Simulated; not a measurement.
Runs of the program on ZrS. The structure is cubic, space group Fm-3m (No. 225). The conventional cell has a = 5.250 Å, b = 5.250 Å, c = 5.250 Å, α = 90.00°, β = 90.00°, γ = 90.00°. Zr (site symmetry m-3m) is surrounded by 6 S at 2.62 Å. Around S (site symmetry m-3m) lie 6 Zr at 2.62 Å.

```tsv
task	level	potentials or basis	spin	k mesh	cutoff (eV)	smearing	basis error allowed	gap on the mesh (eV)	pressure (GPa)
band structure	BLYP	all-electron LAPW, scalar-relativistic	off	9 × 9 × 9	212	fermi-dirac 0.05 eV	0.001 eV/atom	-	5.4
single point	PBE	all-electron LAPW, scalar-relativistic	off	6 × 6 × 6	180	fermi-dirac 0.02 eV	0.004 eV/atom	none	-1.3
elastic constants	LDA	all-electron LAPW, scalar-relativistic	off	7 × 7 × 7	223	fermi-dirac 0.05 eV	0.001 eV/atom	none	-9.0
band structure	LDA	all-electron LAPW, relativistic spinors	SOC, no magnetisation	7 × 7 × 7	213	fermi-dirac 0.05 eV	0.001 eV/atom	-	-9.0
band structure	PBE	all-electron LAPW, relativistic spinors	SOC, no magnetisation	7 × 7 × 7	214	fermi-dirac 0.05 eV	0.001 eV/atom	-	(a)
```

Alike in all rows: cell as given.

Task: Fill in the values left out.

Result: (a) -1.5.

Caveats: the k mesh is thin for a metal, which can move the energy by tens of meV per atom (some runs); a metal's response needs a denser mesh (some runs); the cell is more than 3 GPa from zero pressure, which shifts response properties (some runs); elastic constants of metals need much finer meshes, so these are rough (some runs).

A k mesh can miss the band edges, and rows without SOC leave out spin-orbit coupling on Zr.

A gap of «none» marks a metal or a gap under the smearing width.

Wall time of the runs with 2 atoms in the input: PBE single point, 2.4 s; BLYP band structure, 7.7 s; LDA elastic-constant run, 32 s; LDA band structure with spin-orbit coupling, 47 s; PBE band structure with spin-orbit coupling, 52 s. They ran on one thread of Arm Neoverse V2. Launch command: `dft run input.yaml --threads 1 --pin off --max-ram 3072MiB --backend cpu --events-out ev --progress --plain --runs-dir out`. Each time covers all that its run computed. The hosts were shared with other jobs. The program was a development build.
